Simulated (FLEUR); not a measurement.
# HfS2 (P-3m1) in FLEUR: a series of runs

Runs on HfS2. Level: PW91. Tasks: band structure, equation of state.

Everything below comes from runs of FLEUR MaX-R8.1 (patched build s14). Logs are shortened: lines on timing, memory, paths and dates and some standing lists are left out, and cuts for length are marked.

**What was measured.**

“Stress-Tuned Optical Transitions in Layered 1T-MX2 (M= Hf, Zr, Sn; X= S, Se) Crystals”, 2022, arxiv:2210.12074 quotes, for a bulk crystal of HfS2: band gap 1.96 eV (indirect).

How close the calculation comes is told below.

## 1. The crystal as given

Symmetry: P-3m1, No. 164, trigonal system. The conventional cell has a = 3.640 Å, b = 3.640 Å, c = 6.056 Å, α = 90.00°, β = 90.00°, γ = 120.00°. Around Hf (site symmetry -3m) lie 6 S at 2.54 Å. Around S (site symmetry 3m) lie 3 Hf at 2.54 Å.

The cell is a database's computed one.

## 2. Band structure, PW91

inp.xml reads:

```xml
<?xml version="1.0" encoding="UTF-8" standalone="no"?>
<fleurInput fleurInputVersion="0.39">
   <comment>
      HfS2                                                                                                
   </comment>
   <calculationSetup>
      <cutoffs Kmax="4.49" Gmax="13.9" GmaxXC="13.9" numbands="0"/>
      <scfLoop itmax="60" minDistance="0.00001" maxIterBroyd="15" imix="Anderson" alpha="0.05" precondParam="0.0" spinf="2.0"/>
      <coreElectrons ctail="T" frcor="F" kcrel="0" coretail_lmax="0"/>
      <xcFunctional name="pw91" relativisticCorrections="F"/>
      <magnetism jspins="1"/>
      <soc l_soc="F" theta="0.0" phi="0.0" spav="F"/>
      <expertModes spex="0" secvar="F"/>
      <geometryOptimization l_f="F" forcealpha="1.0" forcemix="BFGS" epsdisp="0.00001" epsforce="0.00001"/>
      <ldaU l_linMix="F" mixParam="0.05" spinf="1.0"/>
   </calculationSetup>
   <cell>
      <bzIntegration valenceElectrons="38.0" mode="hist" fermiSmearingEnergy="0.00183747">
         <kPointListSelection listName="default-1"/>
         <!-- k-points included here -->
         <xi:include xmlns:xi="http://www.w3.org/2001/XInclude" href="kpts.xml"> </xi:include>
      </bzIntegration>
      <!-- symmetry operations included here -->
      <xi:include xmlns:xi="http://www.w3.org/2001/XInclude" href="sym.xml"> </xi:include>
[... 30 lines left out ...]
            <stateOccupation state="(3p1/2)" spinUp="0.666667" spinDown="0.666667"/>
            <stateOccupation state="(3p3/2)" spinUp="1.333333" spinDown="1.333333"/>
         </electronConfig>
         <energyParameters s="3" p="3" d="3" f="4"/>
         <lo type="SCLO" l="0" n="3" eDeriv="2"/>
         <lo type="SCLO" l="1" n="3" eDeriv="2"/>
         <lo type="SCLO" l="2" n="3" eDeriv="2"/>
         <lo type="SCLO" l="3" n="4" eDeriv="2"/>
      </species>
   </atomSpecies>
   <atomGroups>
      <atomGroup species="Hafnium (Hf)">
         <relPos label="                   1">.0000000000 .0000000000 .0000000000</relPos>
         <force calculate="T" relaxXYZ="TTT"/>
      </atomGroup>
      <atomGroup species="Sulfur (S)">
         <relPos label="                   2">1.000/3.000 -1.000/3.000 .2360479500</relPos>
         <relPos label="                   3">-1.000/3.000 1.000/3.000 -.2360479500</relPos>
         <force calculate="T" relaxXYZ="TTT"/>
      </atomGroup>
   </atomGroups>
   <output dos="F" band="F" slice="F">
      <checks vchk="F" cdinf="F"/>
      <bandDOS minEnergy="-.5*Htr" maxEnergy="0.5*Htr" sigma="0.015" storeEVData="T"/>
      <vacuumDOS vacdos="F" integ="F" star="F" nstars="0" locx1="0.0" locy1="0.0" locx2="0.0" locy2="0.0" nstm="0" tworkf="0.0"/>
      <unfoldingBand unfoldBand="F" supercellX="1" supercellY="1" supercellZ="1"/>
      <plotting iplot="0" polar="F">
         <plot TwoD="T" vec1="  1.0  0.0  0.0" vec2="  0.0  1.0  0.0" vec3="  0.0  0.0  1.0" zero="  0.0  0.0  0.0" file="plot"/>
      </plotting>
      <chargeDensitySlicing numkpt="0" minEigenval="0.0" maxEigenval="0.0" nnne="0" pallst="F"/>
      <specialOutput eonly="F"/>
      <magneticCircularDichroism mcd="F" energyLo="-10.0" energyUp="0.0"/>
   </output>
  <!-- We include the file relax.xml here to enable relaxations (see documentation) -->
  <xi:include xmlns:xi="http://www.w3.org/2001/XInclude" href="relax.xml"> <xi:fallback/> </xi:include>
</fleurInput>
```

crystal.txt reads:

```
HfS2
&input cartesian=F /
3.6396641800  0.0000000000  0.0000000000
-1.8198320900  3.1520416411  0.0000000000
0.0000000000  0.0000000000  6.0555624700
1.8897261246
1.0 1.0 1.0

3
72 0.0000000000  0.0000000000  0.0000000000
16 0.3333333333  0.6666666667  0.2360479500
16 0.6666666667  0.3333333333  0.7639520500

&kpt div1=8 div2=8 div3=5 gamma=T /
```

inp.xml (bands) reads:

```
<?xml version="1.0" encoding="UTF-8" standalone="no"?>
<fleurInput fleurInputVersion="0.39">
   <comment>
      HfS2                                                                                                
   </comment>
   <calculationSetup>
      <cutoffs Kmax="4.49" Gmax="13.9" GmaxXC="13.9" numbands="0"/>
      <scfLoop itmax="60" minDistance="0.00001" maxIterBroyd="15" imix="Anderson" alpha="0.05" precondParam="0.0" spinf="2.0"/>
      <coreElectrons ctail="T" frcor="F" kcrel="0" coretail_lmax="0"/>
      <xcFunctional name="pw91" relativisticCorrections="F"/>
      <magnetism jspins="1"/>
      <soc l_soc="F" theta="0.0" phi="0.0" spav="F"/>
      <expertModes spex="0" secvar="F"/>
      <geometryOptimization l_f="F" forcealpha="1.0" forcemix="BFGS" epsdisp="0.00001" epsforce="0.00001"/>
      <ldaU l_linMix="F" mixParam="0.05" spinf="1.0"/>
   </calculationSetup>
   <cell>
      <bzIntegration valenceElectrons="38.0" mode="hist" fermiSmearingEnergy="0.00183747">
         <kPointListSelection listName="path-1"/>
         <!-- k-points included here -->
         <xi:include xmlns:xi="http://www.w3.org/2001/XInclude" href="kpts.xml"> </xi:include>
      </bzIntegration>
      <!-- symmetry operations included here -->
      <xi:include xmlns:xi="http://www.w3.org/2001/XInclude" href="sym.xml"> </xi:include>
      <bulkLattice scale="1.0">
[... 30 lines left out ...]
            <stateOccupation state="(3p3/2)" spinUp="1.333333" spinDown="1.333333"/>
         </electronConfig>
         <energyParameters s="3" p="3" d="3" f="4"/>
         <lo type="SCLO" l="0" n="3" eDeriv="2"/>
         <lo type="SCLO" l="1" n="3" eDeriv="2"/>
         <lo type="SCLO" l="2" n="3" eDeriv="2"/>
         <lo type="SCLO" l="3" n="4" eDeriv="2"/>
      </species>
   </atomSpecies>
   <atomGroups>
      <atomGroup species="Hafnium (Hf)">
         <relPos label="                   1">.0000000000 .0000000000 .0000000000</relPos>
         <force calculate="T" relaxXYZ="TTT"/>
      </atomGroup>
      <atomGroup species="Sulfur (S)">
         <relPos label="                   2">1.000/3.000 -1.000/3.000 .2360479500</relPos>
         <relPos label="                   3">-1.000/3.000 1.000/3.000 -.2360479500</relPos>
         <force calculate="T" relaxXYZ="TTT"/>
      </atomGroup>
   </atomGroups>
   <output dos="F" band="T" slice="F">
      <checks vchk="F" cdinf="F"/>
      <bandDOS minEnergy="-.5*Htr" maxEnergy="0.5*Htr" sigma="0.015" storeEVData="T"/>
      <vacuumDOS vacdos="F" integ="F" star="F" nstars="0" locx1="0.0" locy1="0.0" locx2="0.0" locy2="0.0" nstm="0" tworkf="0.0"/>
      <unfoldingBand unfoldBand="F" supercellX="1" supercellY="1" supercellZ="1"/>
      <plotting iplot="0" polar="F">
         <plot TwoD="T" vec1="  1.0  0.0  0.0" vec2="  0.0  1.0  0.0" vec3="  0.0  0.0  1.0" zero="  0.0  0.0  0.0" file="plot"/>
      </plotting>
      <chargeDensitySlicing numkpt="0" minEigenval="0.0" maxEigenval="0.0" nnne="0" pallst="F"/>
      <specialOutput eonly="F"/>
      <magneticCircularDichroism mcd="F" energyLo="-10.0" energyUp="0.0"/>
   </output>
  <!-- We include the file relax.xml here to enable relaxations (see documentation) -->
  <xi:include xmlns:xi="http://www.w3.org/2001/XInclude" href="relax.xml"> <xi:fallback/> </xi:include>
</fleurInput>
```

Potentials or basis: all-electron, FLAPW.

Command:

```bash
> inpgen -f crystal.txt -profile fastHighL
> # inp.xml edited to the form shown
> fleur
> fleur   # second run, on inp.xml (bands)
```

Output:

```text
Welcome to FLEUR        (www.flapw.de)
      MaX-Release 8.1          (www.max-centre.eu)

 ========== k-point set info ==========
 Selected k-point list: default-1
 k-point list type: mesh
 8 x 8 x 5
 Number of k points: 40

 ------------Calculation Setup---------------------------
 Number of OMP-threads    :            1
 Number of basis functions:          822
 Approximate size of matrices (H+S) per k-point:         0.010 GB
 --------------------------------------------------------
 Iteration:     1   Distance:      10.29493481 me/bohr^3
 Iteration:     2   Distance:       9.18804824 me/bohr^3
 Iteration:     3   Distance:       4.84903788 me/bohr^3
 Iteration:     4   Distance:       2.95777011 me/bohr^3
 Iteration:     5   Distance:       2.01698548 me/bohr^3
 Iteration:     6   Distance:       0.56185527 me/bohr^3
 Iteration:     7   Distance:       0.46057865 me/bohr^3
 Iteration:     8   Distance:       0.21819309 me/bohr^3
 Iteration:     9   Distance:       0.09047347 me/bohr^3
 Iteration:    10   Distance:       0.02110823 me/bohr^3
 Iteration:    11   Distance:       0.00595997 me/bohr^3
 Iteration:    12   Distance:       0.00473433 me/bohr^3
 Iteration:    13   Distance:       0.00042497 me/bohr^3
 Iteration:    14   Distance:       0.00045030 me/bohr^3
 Iteration:    15   Distance:       0.00003709 me/bohr^3
 Iteration:    16   Distance:       0.00003451 me/bohr^3
 Iteration:    17   Distance:       0.00002237 me/bohr^3
 Iteration:    18   Distance:       0.00000966 me/bohr^3

 ********************************************************************
 Run finished successfully
 Stop message:
   all done
 ********************************************************************
```

output (bands):

```text
Welcome to FLEUR        (www.flapw.de)
      MaX-Release 8.1          (www.max-centre.eu)

 ========== k-point set info ==========
 Selected k-point list: path-1
 k-point list type: path
 Number of k points: 60

 ------------Calculation Setup---------------------------
 Number of OMP-threads    :            1
 Number of basis functions:          840
 Approximate size of matrices (H+S) per k-point:         0.011 GB
 --------------------------------------------------------
 Fermi energy correction for insulators:
 No automatic correction of the Fermi energy has been performed.

 Note: Band structure data (together with different weights) is also stored in the banddos.hdf file.
       A convenient way of extracting and plotting the data from that file is by making use of the

 ********************************************************************
 Run finished successfully
 Stop message:
   Charge density postprocessing done.
 ********************************************************************
```

out.xml (last iteration):

```text
<iteration numberForCurrentRun="   18" overallNumber="   18">
         <energyParameters units="Htr">
            <atomicEP atomType="1" spin="1" branch="6s" branchLowest="-2.06" branchHighest="1.80" value="0.0655724014"/>
            <atomicEP atomType="1" spin="1" branch="6p" branchLowest="-0.84" branchHighest="2.67" value="0.1994045465"/>
            <atomicEP atomType="1" spin="1" branch="5d" branchLowest="-7.19" branchHighest="0.73" value="0.2126198170"/>
            <atomicEP atomType="1" spin="1" branch="4f" branchLowest="-9.99" branchHighest="-0.23" value="-0.2094657881"/>
            <loAtomicEP atomType="1" spin="1" branch="5s" branchLowest="-18.42" branchHighest="-2.06" value="-2.0760420967"/>
            <loAtomicEP atomType="1" spin="1" branch="5p" branchLowest="-13.51" branchHighest="-0.84" value="-0.9353257012"/>
            <loAtomicEP atomType="1" spin="1" branch="5d" branchLowest="-7.19" branchHighest="0.73" value="0.2086918353"/>
            <loAtomicEP atomType="1" spin="1" branch="4f" branchLowest="-9.99" branchHighest="-0.23" value="-0.2369538567"/>
            <atomicEP atomType="2" spin="1" branch="3s" branchLowest="-7.31" branchHighest="1.02" value="-0.3359622801"/>
            <atomicEP atomType="2" spin="1" branch="3p" branchLowest="-5.28" branchHighest="1.61" value="-0.0772284095"/>
            <atomicEP atomType="2" spin="1" branch="3d" branchLowest="-9.99" branchHighest="2.20" value="0.1455802086"/>
            <atomicEP atomType="2" spin="1" branch="4f" branchLowest="-9.99" branchHighest="5.22" value="0.3121237201"/>
            <loAtomicEP atomType="2" spin="1" branch="3s" branchLowest="-7.31" branchHighest="1.02" value="-0.3359622801"/>
            <loAtomicEP atomType="2" spin="1" branch="3p" branchLowest="-5.28" branchHighest="1.61" value="-0.0775885054"/>
            <loAtomicEP atomType="2" spin="1" branch="3d" branchLowest="-9.99" branchHighest="2.20" value="0.1455770355"/>
            <loAtomicEP atomType="2" spin="1" branch="4f" branchLowest="-9.99" branchHighest="5.22" value="0.3121225043"/>
         </energyParameters>
         <eigenvalues>
            <eigenvaluesAt spin="1" ikpt="1" k_x="0.00000000" k_y="0.00000000" k_z="0.00000000">
                      -2.0762128133       -0.9241088265       -0.9199625020       -0.9199625020       -0.2754919178
                      -0.2432189926       -0.2375343411       -0.2367865338       -0.2367865338       -0.2365251186
                      -0.2365251186       -0.2359964520       -0.2083360463        0.0354713571        0.1007149950
                       0.1007149950        0.2001140451        0.2010165844        0.2010165844        0.2758851864
                       0.2758851864        0.3009370758        0.4044695942        0.4066751336        0.4066751336
                       0.4193486934        0.5546878844        0.5546878844        0.6303788728        0.6798177840
[... 35 lines left out ...]
            <totalCharge value="38.0000000000"/>
         </valenceDensity>
         <coreStates atomType="     1" atomicNumber=" 72" spin="1" kinEnergy="  16351.0262701339" eigValSum="  -9230.7505794142" lostElectrons=" 0.000002">
            <state n="1" l="0" j="0.5" energy="-2395.9442788516" weight="1.0000000000"/>
            <state n="2" l="0" j="0.5" energy="-409.1773200692" weight="1.0000000000"/>
            <state n="2" l="1" j="0.5" energy="-390.7646434963" weight="1.0000000000"/>
            <state n="2" l="1" j="1.5" energy="-346.9478830459" weight="2.0000000000"/>
            <state n="3" l="0" j="0.5" energy="-92.9338891718" weight="1.0000000000"/>
            <state n="3" l="1" j="0.5" energy="-84.7755864247" weight="1.0000000000"/>
            <state n="3" l="1" j="1.5" energy="-75.3853571650" weight="2.0000000000"/>
            <state n="4" l="0" j="0.5" energy="-18.4163512016" weight="1.0000000000"/>
            <state n="3" l="2" j="1.5" energy="-61.5837795000" weight="2.0000000000"/>
            <state n="3" l="2" j="2.5" energy="-59.5359889172" weight="3.0000000000"/>
            <state n="4" l="1" j="0.5" energy="-15.0747148805" weight="1.0000000000"/>
            <state n="4" l="1" j="1.5" energy="-12.9249713350" weight="2.0000000000"/>
            <state n="4" l="2" j="1.5" energy="-7.4354764445" weight="2.0000000000"/>
            <state n="4" l="2" j="2.5" energy="-7.0418679596" weight="3.0000000000"/>
         </coreStates>
         <coreStates atomType="     2" atomicNumber=" 16" spin="1" kinEnergy="    387.6349874914" eigValSum="   -222.2381360767" lostElectrons=" 0.000716">
            <state n="1" l="0" j="0.5" energy="-87.9612072759" weight="1.0000000000"/>
            <state n="2" l="0" j="0.5" energy="-7.3083244352" weight="1.0000000000"/>
            <state n="2" l="1" j="0.5" energy="-5.3141345743" weight="1.0000000000"/>
            <state n="2" l="1" j="1.5" energy="-5.2677008765" weight="2.0000000000"/>
         </coreStates>
         <allElectronCharges>
            <spinDependentCharge spin="1" total="104.0000000" interstitial="7.2872901" mtSpheres="96.7127099"/>
            <totalCharge value="103.9999999906"/>
         </allElectronCharges>
         <totalEnergy                                    value="   -15898.3006420685" units="Htr">
            <sumOfEigenvalues                            value="    -9687.7877364046">
               <coreElectrons value="-9675.2268515676"/>
               <valenceElectrons value="-12.5608848369"/>
            </sumOfEigenvalues>
            <densityCoulombPotentialIntegral value="-26908.5673853545"/>
            <densityEffectivePotentialIntegral value="-27382.4747123412"/>
            <chargeDenXCDenIntegral value="-363.1862041143"/>
            <FockExchangeEnergyValence value="0.0000000000"/>
            <FockExchangeEnergyCore value="0.0000000000"/>
            <atomTypeDependentContributions atomType="1">
               <electronNucleiInteractionDifferentMTs value="18781.5359791433"/>
               <MadelungTerm value="-34.4332466693"/>
            </atomTypeDependentContributions>
            <atomTypeDependentContributions atomType="2">
               <electronNucleiInteractionDifferentMTs value="936.6574068654"/>
               <MadelungTerm value="-22.8910885356"/>
            </atomTypeDependentContributions>
            <tkbTimesEntropy value="0.0000000000"/>
            <freeEnergy value="-15898.3006420685"/>
            <extrapolationTo0K value="-15898.3006420685"/>
         </totalEnergy>
         <densityConvergence units="me/bohr^3">
            <chargeDensity spin="1" distance="0.0000096552"/>
         </densityConvergence>
      </iteration>
```

Wall time 1.9 min (1 thread of Intel Xeon 6975P-C (Granite Rapids), shared host); peak memory 0.08 GiB.

What came out:

- Free energy: -432614.7994 eV
- Band gap on the k mesh: 1.19 eV, indirect (least direct gap 1.91 eV)
- Band gap along the path: 1.17 eV, indirect (least direct gap 1.97 eV)
- Valence electrons inside the program's atomic spheres: Hf 23.85; S 3.43 (radii Hf 2.59, S 1.85 bohr)

Levels at the corners of the path, in eV from the valence-band top:
| point | band 15 | band 16 | band 17 | band 18 | band 19 | band 20 | band 21 | band 22 | band 23 | band 24 |
| --- | --- | --- | --- | --- | --- | --- | --- | --- | --- | --- |
| Γ | -2.76 | -2.76 | -0.06 | -0.03 | -0.03 | 2.00 | 2.00 | 2.68 | 5.50 | 5.56 |
| M | -2.84 | -2.45 | -2.39 | -1.74 | -1.23 | 1.32 | 4.03 | 4.04 | 6.35 | 6.44 |
| K | -3.45 | -3.45 | -2.03 | -2.03 | -1.62 | 2.61 | 3.72 | 3.72 | 5.71 | 5.71 |
| Γ | -2.76 | -2.76 | -0.06 | -0.03 | -0.03 | 2.00 | 2.00 | 2.68 | 5.50 | 5.56 |
| A | -2.74 | -2.74 | -1.59 | -0.12 | -0.12 | 1.97 | 1.97 | 2.94 | 5.87 | 5.87 |
| L | -3.30 | -2.56 | -2.28 | -1.06 | -0.90 | 1.17 | 4.02 | 4.08 | 5.87 | 6.02 |
| H | -3.59 | -3.59 | -2.02 | -1.76 | -1.76 | 2.77 | 3.44 | 3.44 | 6.21 | 6.21 |
| A | -2.74 | -2.74 | -1.59 | -0.12 | -0.12 | 1.97 | 1.97 | 2.94 | 5.87 | 5.87 |
| L | -3.30 | -2.56 | -2.28 | -1.06 | -0.90 | 1.17 | 4.02 | 4.08 | 5.87 | 6.02 |
| M | -2.84 | -2.45 | -2.39 | -1.74 | -1.23 | 1.32 | 4.03 | 4.04 | 6.35 | 6.44 |
| K | -3.45 | -3.45 | -2.03 | -2.03 | -1.62 | 2.61 | 3.72 | 3.72 | 5.71 | 5.71 |
| H | -3.59 | -3.59 | -2.02 | -1.76 | -1.76 | 2.77 | 3.44 | 3.44 | 6.21 | 6.21 |

Core levels (eV from the Fermi level):
```tsv
atom	levels
1 Hf	1s1/2 -65202.5, 2s1/2 -11139.8, 2p1/2 -10638.8, 2p3/2 -9446.4, 3s1/2 -2534.4, 3p1/2 -2312.4, 3p3/2 -2056.8, 4s1/2 -506.6, 3d3/2 -1681.3, 3d5/2 -1625.6, 4p1/2 -415.7, 4p3/2 -357.2, 4d3/2 -207.8, 4d5/2 -197.1
2 S	1s1/2 -2399.0, 2s1/2 -204.4, 2p1/2 -150.1, 2p3/2 -148.8
3 S	1s1/2 -2399.0, 2s1/2 -204.4, 2p1/2 -150.1, 2p3/2 -148.8
```

Caveat: spin-orbit coupling is left out, which moves the levels of the heavy elements.

[end of part 1 of 2]
